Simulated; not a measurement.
Input, command and steps of a relaxation.

```yaml
crystal:
  lattice:
    - [3.1768261656, 0.0, 0.0]
    - [-1.5884130828, 2.7512121628, 0.0]
    - [0.0, 0.0, 10.31886201]
  atoms:
    - { symbol: Mg, position: [0.0, 0.0, 0.0] }
    - { symbol: Mg, position: [0.33333333, 0.66666667, 0.25] }
    - { symbol: Mg, position: [0.0, 0.0, 0.5] }
    - { symbol: Mg, position: [0.66666667, 0.33333333, 0.75] }
basis:
  ecutwfc: 420
kpoints:
  mp_grid: { grid: [15, 15, 4] }
hamiltonian:
  xc: pbe
scf:
  occupations: { method: gaussian, width: 0.1 }
output:
  forces: true
  stress: true
  eigenvalues: true
relax:
  adjacent_minimum: "off"
  f_tol: 0.005
  max_steps: 80
  cell: { stress_tol: 0.05 }
```

```bash
dft run input.yaml --threads 1 --pin off --max-ram 2560MiB --backend cpu --events-out ev --progress --plain --runs-dir out
```

Computed with an electronic-structure code, DFT PBE, scalar-relativistic, plane waves, PAW.

Of 4 frames 3 are shown, positions in Å and forces in eV/Å; the SCF threshold varies from step to step. Steps run on the plane waves of an earlier cell, with a Pulay correction in the pressure. The basis is chosen afresh for the last frame, the zero of the energies, and at times for earlier ones too; energy and pressure step there, also at an unchanged geometry.

```xyz
4
Lattice="3.1768 0.0000 0.0000 -1.5884 2.7512 0.0000 0.0000 0.0000 10.3189" Properties=species:S:1:pos:R:3:forces:R:3 pbc="T T T" step=1 free_energy_over_end_meV_per_atom=1.42 pressure_GPa=0.77
Mg    0.0000    0.0000    0.0000    0.0000    0.0000    0.0000
Mg    0.0000    1.8341    2.5797    0.0000    0.0000    0.0000
Mg    0.0000    0.0000    5.1594    0.0000    0.0000    0.0000
Mg    1.5884    0.9171    7.7391    0.0000    0.0000    0.0000
4
Lattice="3.2040 0.0000 0.0000 -1.6020 2.7747 0.0000 0.0000 0.0000 10.3336" Properties=species:S:1:pos:R:3:forces:R:3 pbc="T T T" step=2 free_energy_over_end_meV_per_atom=0.06 pressure_GPa=0.08
Mg    0.0000    0.0000    0.0000    0.0000    0.0000    0.0000
Mg    0.0000    1.8498    2.5834    0.0000    0.0000    0.0000
Mg    0.0000    0.0000    5.1668    0.0000    0.0000    0.0000
Mg    1.6020    0.9249    7.7502    0.0000    0.0000    0.0000
4
Lattice="3.2103 0.0000 0.0000 -1.6051 2.7802 0.0000 0.0000 0.0000 10.3191" Properties=species:S:1:pos:R:3:forces:R:3 pbc="T T T" step=4 free_energy_over_end_meV_per_atom=0.00 pressure_GPa=0.00
Mg    0.0000    0.0000    0.0000    0.0000    0.0000    0.0000
Mg    0.0000    1.8535    2.5798    0.0000    0.0000    0.0000
Mg    0.0000    0.0000    5.1596    0.0000    0.0000    0.0000
Mg    1.6051    0.9267    7.7393    0.0000    0.0000    0.0000
```

Time: 21 s on 1 thread of Arm Neoverse V2, with other jobs on the host, peak memory 0.41 GiB.